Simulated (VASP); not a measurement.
BaGePt, 12 atoms in the cell. The structure is cubic, space group P2_13 (No. 198). Conventional cell: a = 6.747 Å, b = 6.747 Å, c = 6.747 Å, α = 90.00°, β = 90.00°, γ = 90.00°. Ba (site symmetry 3) has 4 Pt at 3.18 to 3.43 Å and 4 Ge at 3.44 to 3.54 Å as nearest neighbours. Ge (site symmetry 3) has 3 Pt at 2.43 Å as nearest neighbours. Pt (site symmetry 3) is surrounded by 3 Ge at 2.43 Å. 

| Item | Value |
| --- | --- |
| Program | VASP 6.6.1 |
| Task | relaxation of cell and atoms |
| Functional | LDA |
| Potentials or basis | VASP PAW LDA potentials, release 64 (Ba_sv, Ge_d, Pt) |
| Cutoff | 600 eV |
| k mesh | 6 × 6 × 6 |
| Occupations | methfessel-paxton, width 0.1 eV |
| Spin | no spin polarisation |
| Further INCAR settings | ALGO = Normal; EDIFF = 1e-06; IBRION = 2; EDIFFG = -0.01; NSW = 90; ISIF = 3 |

Potentials or basis: VASP PAW LDA potentials, release 64 (Ba_sv, Ge_d, Pt).

The run is started by

```sh
$ cat potpaw_LDA.64/Ba_sv/POTCAR potpaw_LDA.64/Ge_d/POTCAR potpaw_LDA.64/Pt/POTCAR > POTCAR
$ mpirun -np 4 vasp_std > vasp.out
```

Hardware: 4 MPI ranks on AMD EPYC 7R13 Processor (Zen 3), with other jobs on the host.

Question: Estimate the wall time of this run.

Answer: Wall time 25 min on 4 MPI ranks on AMD EPYC 7R13 Processor (Zen 3) (shared host), peak memory 0.73 GiB a rank. Counts: scf iterations 78, k points 24, ion steps 11.
